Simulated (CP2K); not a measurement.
Runs of CP2K 2026.2 on CoO. It takes space group Fm-3m (No. 225, cubic). Conventional cell: a = 4.263 Å, b = 4.263 Å, c = 4.263 Å, α = 90.00°, β = 90.00°, γ = 90.00°. Around Co (site symmetry m-3m) lie 6 O at 2.13 Å. O (site symmetry m-3m) has 6 Co at 2.13 Å as nearest neighbours. 

```tsv
level	potentials or basis	smearing	EPS_DEFAULT	NGRIDS	points a segment of the path (NPOINTS)	bands added on the path	CUTOFF of the grids	pressure (GPa)	moment (μB)
LDA	GTH_POTENTIALS Co GTH-PADE-q17, O GTH-PADE-q6; TZVP-MOLOPT-PBE-GTH basis	fermi-dirac 0.05 eV	1.0E-9	4	10	6	850 Ry	(a)	3.00
PBE	POTENTIAL_UZH Co GTH-PBE-q17, O GTH-PBE-q6; TZVP-MOLOPT-PBE-GTH basis	fermi-dirac 0.01 eV	1.0E-10	4	10	2	850 Ry	-0.5	3.00
r2SCAN	POTENTIAL_UZH Co GTH-SCAN-q17, O GTH-SCAN-q6; TZVP-MOLOPT-SCAN-GTH basis	fermi-dirac 0.05 eV	1.0E-9	5	6	4	1250 Ry	-7.0	3.00
PBEsol	POTENTIAL_UZH Co GTH-PBE-q17, O GTH-PBE-q6; TZVP-MOLOPT-PBE-GTH basis	fermi-dirac 0.01 eV	1.0E-10	5	8	2	850 Ry	-9.3	3.00
```

Alike in all rows: task band structure; spin collinear, ferromagnetic start; cell as given; k mesh 11 × 11 × 11.

Task: Estimate the missing entries.

Result: (a) -18.8.

Caveats: the basis of atomic orbitals isn't converged, which shifts pressures, moduli and gaps; a cell with one magnetic atom can't hold antiferromagnetic order, which such compounds often take; the potentials were made for another functional, which shifts forces and pressure (some runs).

Wall-clock times with 2 atoms in the input: LDA band structure, 2.5 min; PBE band structure, 3.4 min; PBEsol band structure, 4.3 min; r2SCAN band structure, 4.7 min. They ran on one thread of Arm Neoverse V1. Launch command: `OMP_NUM_THREADS=1 cp2k.psmp -i coo_bands.inp -o coo_bands.out`. The times give a sense of scale, and aren't a controlled comparison. The hosts were shared, so the times are rough.
